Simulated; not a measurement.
# SiTe2: the effect of functional

SiTe2:

```
CELL_PARAMETERS angstrom
3.82564 0.00000 0.00000
-1.91282 3.31310 0.00000
0.00000 0.00000 7.12597
ATOMIC_POSITIONS crystal
Te 0.66667 0.33333 0.22659
Te 0.33333 0.66667 0.77341
Si 0.00000 0.00000 0.00000
```

The cell comes from a database or a generator and needn't be the stable form of this composition.

The cell isn't the ideal one: volume scaled by 1.02.

Alike in all runs:

- Program: an electronic-structure code
- Task: single point
- Potentials or basis: all-electron LAPW, scalar-relativistic
- Cutoff: 180 eV (chosen from the basis error)
- Basis error allowed: 0.002 eV/atom
- k mesh: 8 × 8 × 4
- Occupations: fermi-dirac, width 0.05 eV
- Spin: no spin polarisation

```csv
functional,pressure (GPa),largest force (eV/Å)
LDA,?,?
PBEsol,-2.5,0.07
r2SCAN,-1.0,0.10
```

**Question.** What does the run with functional LDA give?

**Answer.** Pressure -3.4 GPa; largest force 0.15 eV/Å.

Caveats: this functional lacks dispersion, which binds the layers, so the pressure and a relaxed spacing across them are unreliable (some runs).

Wall time of the runs with 3 atoms in the input: LDA single point, 5.2 s; PBEsol single point, 5.6 s; r2SCAN single point, 7.3 s. They ran on 2 threads of AMD EPYC 7R43 (Zen 3). This isn't a like-for-like benchmark. The hosts were shared, and the program was a development build.
